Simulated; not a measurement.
SrCd2As2 (P-3m1) from a database structure, relaxed with r2SCAN. The symmetry is P-3m1 (No. 164, trigonal); a = 4.478 Å, c = 7.448 Å in the conventional setting, 25.87 Å³ an atom. Around Sr lie 6 As at 3.19 Å; around Cd lie 4 As at 2.73–2.84 Å; around As lie 4 Cd at 2.73–2.84 Å and 3 Sr at 3.19 Å.

```cif
data_structure
_symmetry_space_group_name_H-M 'P-3m1'
_symmetry_Int_Tables_number 164
_cell_length_a 4.4778
_cell_length_b 4.4778
_cell_length_c 7.4483
_cell_angle_alpha 90.000
_cell_angle_beta 90.000
_cell_angle_gamma 120.000
_cell_volume 129.34
loop_
_atom_site_label
_atom_site_type_symbol
_atom_site_symmetry_multiplicity
_atom_site_Wyckoff_symbol
_atom_site_fract_x
_atom_site_fract_y
_atom_site_fract_z
_atom_site_occupancy
Sr1 Sr 1 a 0.00000 0.00000 0.00000 1
Cd1 Cd 2 d 0.33333 0.66667 0.63193 1
As1 As 2 d 0.66667 0.33333 0.74882 1
```

3 runs of a PAW code on this cell differ in the functional (and in the settings that go with it). Levels are in eV from each run's valence top; v1 is the last filled band, c1 the first empty one.

Run A, mean stress +0.1 GPa (compression positive):

| point | v4 | v3 | v2 | v1 | c1 | c2 |
| --- | --- | --- | --- | --- | --- | --- |
| Γ | -1.29 | -0.11 | 0.00 | 0.00 | 0.87 | 1.22 |
| M | -2.80 | -2.15 | -2.08 | -1.37 | 1.65 | 3.12 |
| K | -3.89 | -2.24 | -2.24 | -1.90 | 3.43 | 3.66 |
| A | -0.81 | -0.81 | -0.69 | -0.69 | 1.19 | 2.15 |

Run B, mean stress 0.0 GPa (compression positive):

| point | v4 | v3 | v2 | v1 | c1 | c2 |
| --- | --- | --- | --- | --- | --- | --- |
| Γ | -1.33 | -0.12 | 0.00 | 0.00 | 1.43 | 1.81 |
| M | -2.89 | -2.21 | -2.16 | -1.42 | 2.27 | 3.76 |
| K | -4.01 | -2.31 | -2.31 | -1.98 | 4.06 | 4.32 |
| A | -0.84 | -0.84 | -0.71 | -0.71 | 1.78 | 2.75 |

Run C, mean stress 0.0 GPa (compression positive):

| point | v4 | v3 | v2 | v1 | c1 | c2 |
| --- | --- | --- | --- | --- | --- | --- |
| Γ | -1.19 | -0.12 | 0.00 | 0.00 | 0.67 | 0.92 |
| M | -2.58 | -2.00 | -1.94 | -1.28 | 1.39 | 2.82 |
| K | -3.61 | -2.06 | -2.06 | -1.75 | 3.21 | 3.24 |
| A | -0.76 | -0.76 | -0.63 | -0.63 | 0.88 | 1.87 |

**Question.** Match the runs to r2SCAN, HSE06, PBE0.

**Answer.** A is HSE06, B is PBE0, C is r2SCAN. In order of the gap: r2SCAN 0.67, HSE06 0.87, PBE0 1.43 eV.

Spin-unpolarised throughout; all numbers are computed.

Spin-orbit coupling is left out.

The program warns that its thresholds are loose for a hybrid's stress.

The meshes of the hybrids are coarse, so their gaps aren't converged to the digits shown.

Wall-clock times with 5 atoms in the input: PBE band structure, 5.2 s; r2SCAN single point, 6.3 s; PBE relaxation, 8.6 s; r2SCAN relaxation, 21 s; HSE06 single point, 70 s; PBE0 single point, 75 s. They ran on 4 threads of Arm Neoverse V2. Launch command: `dft run input.yaml --threads 4 --pin off --max-ram 5529MiB --backend cpu --events-out ev --progress --plain --runs-dir out`. Each time covers all that its run computed. The hosts were shared with other jobs. The program was a development build.
